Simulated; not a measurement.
Runs of the program on CdO2. Symmetry: P-3m1, No. 164, trigonal system. Conventional cell: a = 3.476 Å, b = 3.476 Å, c = 4.148 Å, α = 90.00°, β = 90.00°, γ = 120.00°. Around Cd (site symmetry -3m) lie 6 O at 2.25 Å. O (site symmetry 3m) is surrounded by 3 Cd at 2.25 Å. The cell comes from a database or a generator and needn't be the stable form of this composition.

| task | level | cutoff (eV) | points for each segment of the path | gap on the mesh (eV) | pressure (GPa) | largest force (eV/Å) |
| --- | --- | --- | --- | --- | --- | --- |
| band structure | HSE03 | 420 | 4 | none | -9.1 | 0.16 |
| single point | r2SCAN50 | 500 | - | none | -5.7 | 0.26 |
| single point | PBEsol0 | 420 | - | none | -13.4 | 0.26 |
| single point | r2SCAN0 | 500 | - | none | -12.0 | 0.16 |
| single point | HF | 420 | - | none | -10.4 | 1.55 |
| single point | B3LYP | 420 | - | none | -5.9 | (b) |
| band structure | HSEsol | 420 | 4 | none | (a) | 0.29 |
| band structure | HSE06 | 420 | 4 | none | -9.2 | 0.13 |
| single point | PBE0 | 420 | - | none | -9.5 | 0.09 |
| single point | r2SCANh | 500 | - | none | -10.9 | 0.17 |

Alike in all rows: potentials or basis built-in PAW; no spin polarisation; cell as given; k mesh 5 × 5 × 4; smearing fermi-dirac 0.05 eV; the mesh is coarse, so values aren't converged.

Problem. Fill in the values left out.

Solution. (a) -13.1; (b) 0.07.

Caveats: all runs use coarse meshes; the PAW data sets come from PBE, with cores solved anew for the run's functional, which leaves a small shift of forces and pressure; the thresholds are loose for stress; forces of over 1 eV/Å show positions far from the minimum, so gaps and moduli don't describe the material at rest (some runs).

A k mesh can miss the band edges, and the runs leave out spin-orbit coupling on Cd.

A gap of «none» marks a metal or a gap under the smearing width.

Time and hardware: 10 timed runs behind this (inputs of 3 atoms) needed 39 s to 3.7 min of wall time each (median 2 min), on one NVIDIA H100 GPU, with 2 threads of AMD EPYC 7R13 (Zen 3). Of these: HSE03 band structure, 39 s; PBE0 single point, 1.9 min; r2SCAN0 single point, 2 min; B3LYP single point, 2.1 min; HF single point, 2.7 min; PBEsol0 single point, 3.7 min. This isn't a like-for-like benchmark. The hosts were shared, so the times are rough. The program was a development build.
